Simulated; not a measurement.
# MnNi3 (Pm-3m): a series of runs

The runs below take MnNi3 through single point, relaxation of cell and atoms, with PBEsol.

Program: an electronic-structure code. These are calculated values, not measurements. Logs are shortened: lines on timing, memory, paths and dates and some standing lists are left out, and cuts for length are marked.

### 1 The structure

The structure is cubic, space group Pm-3m (No. 221). The conventional cell has a = 3.593 Å, b = 3.593 Å, c = 3.593 Å, α = 90.00°, β = 90.00°, γ = 90.00°. Ni (site symmetry 4/mmm) is surrounded by 8 Ni at 2.54 Å and 4 Mn at 2.54 Å. Mn (site symmetry m-3m) has 12 Ni at 2.54 Å as nearest neighbours.

### 2 Single point, PBEsol, collinear spin, ferromagnetic start

Input file input.yaml:

```yaml
crystal:
  lattice:
    - [3.593, 0.0, 0.0]
    - [0.0, 3.593, 0.0]
    - [0.0, 0.0, 3.593]
  atoms:
    - { symbol: Ni, position: [0.5, 0.5, 0.0], spin: 1.2571428571 }
    - { symbol: Ni, position: [0.5, 0.0, 0.5], spin: 1.2571428571 }
    - { symbol: Ni, position: [0.0, 0.5, 0.5], spin: 1.2571428571 }
    - { symbol: Mn, position: [0.0, 0.0, 0.0], spin: 5.0285714286 }
hamiltonian:
  xc: pbesol
  pseudopotentials: { kind: paw }
magnetization:
  spin_polarized: true
  initial_magnetization: 8.8
  spin_locking: { lock_magnetization: hard }
kpoints:
  mp_grid: { grid: [6, 6, 6] }
scf:
  occupations: { method: fermi_dirac, width: 0.05 }
  lower_state_search: "off"
output:
  forces: true
  stress: true
  eigenvalues: true
```

Potentials or basis: built-in PAW.

Started as:

```sh
$ dft run input.yaml --threads 2 --pin off --max-ram 5632MiB --backend cpu --events-out ev --progress --plain --runs-dir out
```

The log of the run:

```text
Warning: output.stress: scf.convergence.dr2_threshold = 1e-7 eV (the SCF's general default) is looser than the 4e-10 eV advised for a printed stress (1e-10 eV for each atom of the cell: 4). What an SCF threshold leaves in a stress goes as its square root, and in the free energy as the threshold itself, and one threshold admits the most on a small cell: of the crystals measured, under no hybrid functional and no lock of the moments, on runs that ended without the residual-converged pass, on stresses that held no estimate of that error, the worst erred by over 100 MPa in a component at 1e-7 eV an atom and by under 5 at 1e-10. Set scf.convergence.dr2_threshold to 4e-10 eV or tighter. The threshold is an SCF's pass mark: one that does not reach it within its budget of iterations ends unconverged, or closes short of it on a stop that the run arms, and scf.convergence.dr2_threshold's page says what that costs each kind of run
Warning: RAYON_NUM_THREADS=2 ignored (pool sized by the plan → 2); use --threads N
Engine: dft, aarch64-unknown-linux-gnu
Pseudopotentials: kind: paw
Pseudopotential: Ni, paw, valence charge 18, recommended cutoff 420 eV (normal), Ni.paw
Pseudopotential: Mn, paw, valence charge 15, recommended cutoff 420 eV (normal), Mn.paw
Functional definition: PBEsol
  exchange = pbesol_x
  correlation = pbesol_c
Crystal: 4 atoms, lattice volume = 46.384 Å³
Basis set: ecut = 420 eV, 925 PW (Γ), exchange–correlation on 50×50×50 points (8 copies of the dense FFT grid, shifted against one another)
Bands: 47, of which v1, the nominal top of the filled ones, is band 35 counted from 1 (34 counted from 0)
Symmetry: 48 space group operations
Space group: Pm-3m (ITA 221), of the structure as read, at distance tolerance 3.6e-5 Å
Magnetic group: BNS 221.92 (UNI 1594), of the structure as read, at distance tolerance 3.6e-5 Å
k-points: 20 of 216
Non-local potential: Ni, projectors of the file, l = 0: 3, l = 1: 2, l = 2: 3, l = 3: 1
Non-local potential: Mn, projectors of the file, l = 0: 3, l = 1: 2, l = 2: 3, l = 3: 1
PAW form: soft (Blöchl's): semilocal exchange-correlation on the pseudo side does not see the compensation charge
PAW frozen core: Ni, regenerated for the run's functional, and the local potential with it (the file was generated under x = pbe(κ = 0.804, μ = 0.2195149727645171), c = pbe(β = 0.06672455060314922))
PAW frozen core: Mn, regenerated for the run's functional, and the local potential with it (the file was generated under x = pbe(κ = 0.804, μ = 0.2195149727645171), c = pbe(β = 0.06672455060314922))
PAW one-centre angular grid: Ni, 590 points (default); XC on 64 Gauss nodes
PAW one-centre angular grid: Mn, 590 points (default); XC on 64 Gauss nodes
Initial density: superposition of atomic densities (chi_scale 0.1, normalization cell)
Starting moments: Σ|m| = 8.8 μB on 4 of 4 sites
Initial wavefunctions: pseudopotential atomic-orbital guess
Functional: x = pbesol(κ = 0.804, μ = 0.12345679012345678), c = pbesol(β = 0.046)
iter 1 solved again at ethr=3.59e-4 eV; its pass at ethr=3.10e-3 eV (dr2=2.48e-1 eV) is discarded
SCF iter   1: F=—  HF=-21280.567082 eV  |F-HF|=—  |Δ(HF+E_count)|=         —  Δρ=6.17e-2 (↑5.05e-2 ↓6.17e-2)  dr2=2.49e-1  dr2_m=1.23e0  M=8.800 μB ∫|m|=8.800 μB  β_m=0.30  ethr=3.59e-4  ⟨swp⟩=1.8  Hψ=8755  notcnv=0
[... 18 lines left out ...]
Spin contamination: 0.0236 ħ² per cell (⟨S²⟩ above its minimum at these occupations)
Per-site moments (μB) at R_I (Å): [(1.4088612263356484, 1.048011799231347), (1.4088612263356497, 1.048011799231347), (1.4088612263356486, 1.048011799231347), (3.9442156107578787, 1.048011799231347)]
Free energy (F): -21281.072664 eV
Harris-Foulkes:  -21281.072664 eV  (|F-HF|=6.65e-9)
Internal energy: -21281.027354 eV  (E = F + TS)
E sigma→0 (E₀):  -21281.050009 eV
Entropy (-TS):   -0.045310 eV (-11.328 meV/atom)
Fermi energy:    18.069221 (↑ 19.591093, ↓ 16.547349) eV
--- Per-component energies (eV) ---
  E_band       = -1111.472564
  E_kinetic    = 1143.139051
  E_local      = -12309.299850  (includes V_loc(G=0)·N_el)
  E_nonlocal   = 2148.621212
  E_hartree    = 5114.394517
  E_xc         = -365.839758
  E_vxc        = -472.458173  (∫ρ·V_xc dr)
  E_paw        = -6047.048808  (= ΣΔE_a)
  E_vpaw       = -1850.265370  (= ΣTr[D̂ρ^β])
  E_aug_tail   = 0.001259  (compensation charges beyond the density's cutoff)
  E_ewald      = -10965.756493
  E_core_change = 0.761517  (= ΣΔE_core)
  E_smearing   = -0.045310  (= −TS)
  E_closure    = 0.000000  (closes the sum)
  Σ components = -21281.072664   (vs F -21281.072664, Δ=0.00e0)
--- Forces (eV/Å), atoms counted from 1 ---
  atom   1  Ni     0.00000000    -0.00000000     0.00000000
  atom   2  Ni     0.00000000    -0.00000000    -0.00000000
  atom   3  Ni     0.00000000     0.00000000     0.00000000
  atom   4  Mn    -0.00000000     0.00000000     0.00000000
  max |Σ_I F_I| component: 1.27e-28 eV/Å
--- Stress (GPa, compression-positive) ---
        7.948293       0.000000       0.000000
        0.000000       7.948293       0.000000
        0.000000       0.000000       7.948293
  P = ⅓ Tr σ = 7.9483 GPa (79.483 kbar)
--- Band table (eV; the first three rows and the last of 40) ---
  k-point 0 ↑: bands = ["-86.9392", "-86.9144", "-86.9144", "-62.8856", "-47.5336", "-47.5336", "-47.5336", "-47.3744", "-47.3744", "-47.3744", "-47.3684", "-47.3684", "-47.3684", "-31.7641", "-31.7641", "-31.7641", "8.1053", "11.9719", "11.9719", "12.1845", "12.6015", "12.6015", "12.6015", "14.3512", "14.3512", "14.3512", "15.2191", "15.2191", "15.6504", "15.8710", "15.8710", "15.8710", "16.4885", "16.4885", "17.0066", "17.0066", "17.0066", "19.1449", "19.1449", "19.1449", "25.6409", "25.6409", "25.9960", "30.4555", "30.4555", "30.4555", "31.4774"]
  k-point 1 ↑: bands = ["-86.9378", "-86.9158", "-86.9144", "-62.8855", "-47.5309", "-47.5309", "-47.5288", "-47.3757", "-47.3757", "-47.3747", "-47.3736", "-47.3696", "-47.3696", "-31.7662", "-31.7643", "-31.7643", "8.4541", "12.0407", "12.1554", "12.3178", "12.7072", "12.7233", "12.7233", "14.2304", "14.4460", "14.4460", "15.1059", "15.2506", "15.4563", "15.4563", "15.5417", "15.8713", "16.3058", "16.3931", "16.5399", "16.5399", "17.0019", "17.7196", "20.1402", "20.1402", "25.7261", "25.9129", "27.8399", "29.3169", "29.3169", "29.4611", "30.4506"]
  k-point 2 ↑: bands = ["-86.9340", "-86.9196", "-86.9144", "-62.8855", "-47.5253", "-47.5253", "-47.5180", "-47.3853", "-47.3802", "-47.3802", "-47.3752", "-47.3708", "-47.3708", "-31.7704", "-31.7645", "-31.7645", "9.4500", "11.8973", "12.5991", "12.6830", "12.9963", "13.0911", "13.0911", "13.9108", "14.5053", "14.5053", "14.7761", "14.7761", "14.8141", "15.2030", "15.3494", "15.3598", "15.8717", "15.9534", "15.9534", "16.2065", "16.3077", "16.9931", "22.0523", "22.0523", "26.0316", "26.0874", "26.8169", "26.8169", "27.8647", "28.8833", "31.7891"]
  k-point 19 ↓: bands = ["-85.3149", "-85.3149", "-85.3149", "-58.6428", "-45.9959", "-45.8927", "-45.8927", "-45.8927", "-45.8431", "-45.8431", "-45.7891", "-45.7891", "-45.7891", "-27.6026", "-27.6026", "-27.6026", "13.2043", "13.2043", "13.2043", "13.4042", "15.5213", "15.5213", "15.5213", "15.8282", "15.8282", "15.8282", "16.1056", "16.1056", "16.8858", "17.3014", "17.3014", "17.3014", "17.3679", "17.3679", "17.3679", "19.0984", "19.0984", "19.0984", "20.1664", "20.1664", "24.1493", "24.1493", "24.1493", "24.7256", "38.2915", "38.2915", "38.2915"]
```

It took 3.8 s on 2 threads of Arm Neoverse V2, shared host; peak memory 0.36 GiB.

Results:

```
Free energy     : -21281.0727 eV
Pressure        : 7.9 GPa
Net moment      : 8.80 μB per cell
Absolute moment : 8.80 μB per cell
Site moments    : Ni +1.41; Mn +3.94 μB
```

Caveat: the total moment is fixed, so each spin has its own Fermi level; the PAW data sets come from PBE, with cores solved anew for the run's functional, which leaves a small shift of forces and pressure; the thresholds are loose for stress.

### 3 Single point, PBEsol, collinear spin, ferromagnetic start

Input file input.yaml:

```yaml
crystal:
  lattice:
    - [3.593, 0.0, 0.0]
    - [0.0, 3.593, 0.0]
    - [0.0, 0.0, 3.593]
  atoms:
    - { symbol: Ni, position: [0.5, 0.5, 0.0], spin: 1.5 }
    - { symbol: Ni, position: [0.5, 0.0, 0.5], spin: 1.5 }
    - { symbol: Ni, position: [0.0, 0.5, 0.5], spin: 1.5 }
    - { symbol: Mn, position: [0.0, 0.0, 0.0], spin: 6.0 }
hamiltonian:
  xc: pbesol
  pseudopotentials: { kind: paw }
magnetization:
  spin_polarized: true
  initial_magnetization: 10.5
  spin_locking: { lock_magnetization: hard }
kpoints:
  mp_grid: { grid: [6, 6, 6] }
scf:
  occupations: { method: fermi_dirac, width: 0.05 }
  lower_state_search: "off"
output:
  forces: true
  stress: true
  eigenvalues: true
```

Potentials or basis: built-in PAW.

Started as:

```sh
$ dft run input.yaml --threads 2 --pin off --max-ram 5632MiB --backend cpu --events-out ev --progress --plain --runs-dir out
```

The log of the run:

```text
Warning: output.stress: scf.convergence.dr2_threshold = 1e-7 eV (the SCF's general default) is looser than the 4e-10 eV advised for a printed stress (1e-10 eV for each atom of the cell: 4). What an SCF threshold leaves in a stress goes as its square root, and in the free energy as the threshold itself, and one threshold admits the most on a small cell: of the crystals measured, under no hybrid functional and no lock of the moments, on runs that ended without the residual-converged pass, on stresses that held no estimate of that error, the worst erred by over 100 MPa in a component at 1e-7 eV an atom and by under 5 at 1e-10. Set scf.convergence.dr2_threshold to 4e-10 eV or tighter. The threshold is an SCF's pass mark: one that does not reach it within its budget of iterations ends unconverged, or closes short of it on a stop that the run arms, and scf.convergence.dr2_threshold's page says what that costs each kind of run
Warning: RAYON_NUM_THREADS=2 ignored (pool sized by the plan → 2); use --threads N
Engine: dft, aarch64-unknown-linux-gnu
Pseudopotentials: kind: paw
[... 74 lines left out ...]
       -0.000000      22.998289       0.000000
       -0.000000       0.000000      22.998289
  P = ⅓ Tr σ = 22.9983 GPa (229.983 kbar)
--- Band table (eV; the first three rows and the last of 40) ---
  k-point 0 ↑: bands = ["-87.4351", "-87.4106", "-87.4106", "-62.7841", "-48.0375", "-48.0375", "-48.0375", "-47.8414", "-47.8414", "-47.8414", "-47.8404", "-47.8404", "-47.8404", "-31.6680", "-31.6680", "-31.6680", "7.9288", "11.7135", "11.7135", "11.7896", "12.2999", "12.2999", "12.2999", "14.0290", "14.0290", "14.0290", "14.7518", "14.7518", "15.1898", "15.4470", "15.4470", "15.4470", "16.3397", "16.3397", "16.9139", "16.9139", "16.9139", "18.9626", "18.9626", "18.9626", "25.4435", "25.4435", "25.7290", "30.2525", "30.2525", "30.2525", "31.3289", "31.3289"]
  k-point 1 ↑: bands = ["-87.4337", "-87.4120", "-87.4106", "-62.7841", "-48.0354", "-48.0354", "-48.0337", "-47.8447", "-47.8432", "-47.8432", "-47.8417", "-47.8408", "-47.8408", "-31.6701", "-31.6681", "-31.6681", "8.2774", "11.7718", "11.8975", "11.9312", "12.4009", "12.4198", "12.4198", "13.9157", "14.1148", "14.1148", "14.6417", "14.7757", "15.0659", "15.0659", "15.0850", "15.4472", "16.1302", "16.2474", "16.4313", "16.4313", "16.9070", "17.5627", "19.9519", "19.9519", "25.5289", "25.6704", "27.6207", "29.1220", "29.1220", "29.2604", "30.2967", "31.3871"]
  k-point 2 ↑: bands = ["-87.4299", "-87.4158", "-87.4106", "-62.7840", "-48.0310", "-48.0310", "-48.0255", "-47.8537", "-47.8475", "-47.8475", "-47.8422", "-47.8408", "-47.8408", "-31.6743", "-31.6684", "-31.6684", "9.2715", "11.6503", "12.2921", "12.3456", "12.6711", "12.7800", "12.7800", "13.6203", "14.1335", "14.1335", "14.3644", "14.4559", "14.4559", "14.7356", "14.8774", "15.0011", "15.4477", "15.8325", "15.8325", "16.0638", "16.3100", "16.8939", "21.8554", "21.8554", "25.8307", "25.8348", "26.6189", "26.6189", "27.6668", "28.7273", "31.5796", "32.8310"]
  k-point 19 ↓: bands = ["-85.5356", "-85.5356", "-85.5356", "-58.3001", "-46.2139", "-46.0967", "-46.0967", "-46.0967", "-46.0637", "-46.0637", "-45.9948", "-45.9948", "-45.9948", "-27.2651", "-27.2651", "-27.2651", "13.2250", "13.2250", "13.2250", "13.3948", "15.3902", "15.3902", "15.3902", "15.7450", "15.7450", "15.7450", "15.9875", "15.9875", "17.0737", "17.1229", "17.1229", "17.1229", "17.5924", "17.5924", "17.5924", "19.1778", "19.1778", "19.1778", "20.4450", "20.4450", "24.3043", "24.3043", "24.3043", "24.8635", "38.5411", "38.5411", "38.5411", "38.7232"]
```

Run time: 3.8 s. Hardware: 2 threads of Arm Neoverse V2, shared host; peak memory 0.36 GiB.

What came out:

```
Free energy     : -21277.4525 eV
Pressure        : 23.0 GPa
Net moment      : 10.50 μB per cell
Absolute moment : 10.50 μB per cell
Site moments    : Ni +1.73; Mn +4.22 μB
```

Caveat: the total moment is fixed, so each spin has its own Fermi level; the PAW data sets come from PBE, with cores solved anew for the run's functional, which leaves a small shift of forces and pressure; the thresholds are loose for stress.

### 4 Single point, PBEsol, collinear spin, ferromagnetic start

Input file input.yaml:

```yaml
crystal:
  lattice:
    - [3.593, 0.0, 0.0]
    - [0.0, 3.593, 0.0]
    - [0.0, 0.0, 3.593]
  atoms:
    - { symbol: Ni, position: [0.5, 0.5, 0.0], spin: 2.0 }
    - { symbol: Ni, position: [0.5, 0.0, 0.5], spin: 2.0 }
    - { symbol: Ni, position: [0.0, 0.5, 0.5], spin: 2.0 }
    - { symbol: Mn, position: [0.0, 0.0, 0.0], spin: 8.0 }
hamiltonian:
  xc: pbesol
  pseudopotentials: { kind: paw }
magnetization:
  spin_polarized: true
  initial_magnetization: 14.0
  spin_locking: { lock_magnetization: hard }
kpoints:
  mp_grid: { grid: [6, 6, 6] }
scf:
  occupations: { method: fermi_dirac, width: 0.05 }
  lower_state_search: "off"
output:
  forces: true
  stress: true
  eigenvalues: true
```

Started as:

```sh
$ dft run input.yaml --threads 2 --pin off --max-ram 5632MiB --backend cpu --events-out ev --progress --plain --runs-dir out
```

Wall time 4.9 s (2 threads of Arm Neoverse V2, shared host); peak memory 0.36 GiB.

It converged, with:

* Free energy: -21264.5362 eV
* Pressure: 71.2 GPa
* Net moment: 14.00 μB per cell
* Absolute moment: 14.00 μB per cell
* Site moments: Ni +2.43; Mn +4.70 μB

Caveat: the pressure on the cell as given is tens of GPa; the total moment is fixed, so each spin has its own Fermi level; the PAW data sets come from PBE, with cores solved anew for the run's functional, which leaves a small shift of forces and pressure; the thresholds are loose for stress.

[end of part 1 of 2]
